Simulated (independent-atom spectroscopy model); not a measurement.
**Photon attenuation of KLaTiO₄**

Material: KLaTiO₄, density 4.844 g/cm³ (from a cell in the Crystallography Open Database). Computed as the mass-weighted sum of elemental attenuation coefficients from the Elam tables.

| hν (keV) | μ/ρ (cm²/g) | half-value layer (mm) | photo (%) | coherent (%) | incoherent (%) |
| --- | --- | --- | --- | --- | --- |
| 5 | 317.1 | 0.00451 | 99.0 | 1.0 | 0.0 |
| 15 | 41.96 | 0.0341 | 97.1 | 2.7 | 0.2 |
| 22.9 | 13.29 | 0.108 | 94.0 | 5.1 | 0.9 |
| 28.4 | 7.423 | 0.193 | 91.6 | 6.7 | 1.6 |
| 80 | 2.149 | 0.666 | 89.6 | 4.5 | 5.9 |
| 105 | 1.081 | 1.32 | 83.1 | 5.6 | 11.3 |
| 122.1 | 0.7521 | 1.90 | 77.9 | 6.2 | 15.9 |
| 200 | 0.2699 | 5.30 | 53.6 | 7.0 | 39.4 |
| 356 | 0.1241 | 11.5 | 23.7 | 5.1 | 71.2 |
| 661.7 | 0.07699 | 18.6 | 8.1 | 2.5 | 89.4 |
